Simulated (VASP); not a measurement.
LuC2:

```xyz
3
Lattice="-1.7830 1.7830 3.0290 1.7830 -1.7830 3.0290 1.7830 1.7830 -3.0290" Properties=species:S:1:pos:R:3 pbc="T T T"
Lu    0.0000    0.0000    0.0000
C     0.0000    0.0000    2.3751
C     0.0000    0.0000    3.6828
```

The cell comes from a database or a generator and needn't be the stable form of this composition.

```yaml
Program: VASP 6.6.1
Task: single point
Functional: PBE
Potentials_or_basis: VASP PAW PBE potentials, release 64 (Lu, C)
Cutoff: 520 eV
k_mesh: 10 × 10 × 10
Occupations: fermi-dirac, width 0.05 eV
Spin: no spin polarisation
```

On this cell: pressure 0.5 GPa; largest force under 0.003 eV/Å; band gap on the k mesh none (metal or under the smearing width).

The same run follows on a disturbed copy (atoms moved at random, drawn with an rms of 0.05 Å):

```xyz
3
Lattice="-1.7830 1.7830 3.0290 1.7830 -1.7830 3.0290 1.7830 1.7830 -3.0290" Properties=species:S:1:pos:R:3 pbc="T T T"
Lu   -0.0331   -0.0189   -0.0068
C    -0.0306   -0.0151    2.3311
C     0.0423   -0.0284    3.6648
```

Q: What does the disturbed cell give?

A: The energy (extrapolated to zero smearing) moves by +14.7 meV/atom; pressure -1.5 GPa; largest force 1.637 eV/Å; band gap on the k mesh none (metal or under the smearing width).

Forces on the atoms (eV/Å):
```
Lu   0.293 -0.022 -0.286
C    0.289 -0.068  1.610
C   -0.582  0.091 -1.324
```

Stress tensor (GPa, compression positive):
```
 0.68 -0.06  0.11
-0.06  0.86 -0.01
 0.11 -0.01 -5.94
```

Run times: of two timed runs behind this (PBE single point; inputs of 3 atoms), the shorter took 1.9 min of wall time and the longer 8.6 min, on one MPI rank of Intel Xeon Platinum 8488C (Sapphire Rapids). Launch command: `mpirun -np 1 vasp_std > vasp.out`. The hosts were shared with other jobs, which can slow a run.
